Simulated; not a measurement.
# Which functional gives which lattice for InTe?

Starting cell:

Space group Pm-3m (No. 221). a = 3.610 Å, b = 3.610 Å, c = 3.610 Å, α = 90.00°, β = 90.00°, γ = 90.00°
```json
{"atom": "In", "site": "1a", "symmetry": "m-3m", "x": "0.0000", "y": "0.0000", "z": "0.0000"}
{"atom": "Te", "site": "1b", "symmetry": "m-3m", "x": "0.5000", "y": "0.5000", "z": "0.5000"}
```

Plane waves and PAW, scalar-relativistic (no spin–orbit coupling), 6×6×6 k-mesh. No spin polarisation. In the setting of the table the starting cell (space group Pm-3m) has 3.610 × 3.610 × 3.610 Å. Each functional was followed to zero pressure by scaling the cell, shape and atoms held, then fitted over four more volumes within ±4 % of it.

Problem. What cell, stiffness and gap does each give?

Solution. 
```
functional  V0 (Å³/atom)                     cell  B0 (GPa)  B′ from the pressures               gap on the mesh  cutoff (eV)
    PBEsol         27.26  3.792 × 3.792 × 3.792 Å        49                    5.1  zero (metallic on this mesh)          420
 RPBE + D4         27.44  3.799 × 3.799 × 3.799 Å        48                    5.2  zero (metallic on this mesh)          420
```

Of 5 runs of this kind 3 are left out: 3 are in doubt (a loose fit, a gap or moment that comes and goes along the fit, no cell at zero pressure, a state that may not be the lowest or a known fault).

Points behind the fit for RPBE + D4:

| V (Å³/atom) | E − Emin (meV/atom) | P (GPa) |
| --- | --- | --- |
| 26.325 | 7.33 | 2.20 |
| 26.874 | 1.81 | 1.05 |
| 27.422 | 0.00 | 0.04 |
| 27.970 | 1.44 | -0.86 |
| 28.519 | 5.80 | -1.65 |

Run times: 12 of the runs behind this (inputs of 2 atoms) took 0.49 to 0.53 s of wall time each (median 0.52 s), on 4 threads of Arm Neoverse V2. Launch command: `dft run input.yaml --threads 4 --pin off --max-ram 8192MiB --backend cpu --events-out ev --progress --plain --runs-dir out`. The hosts were shared, so the times are rough. The program was a development build.
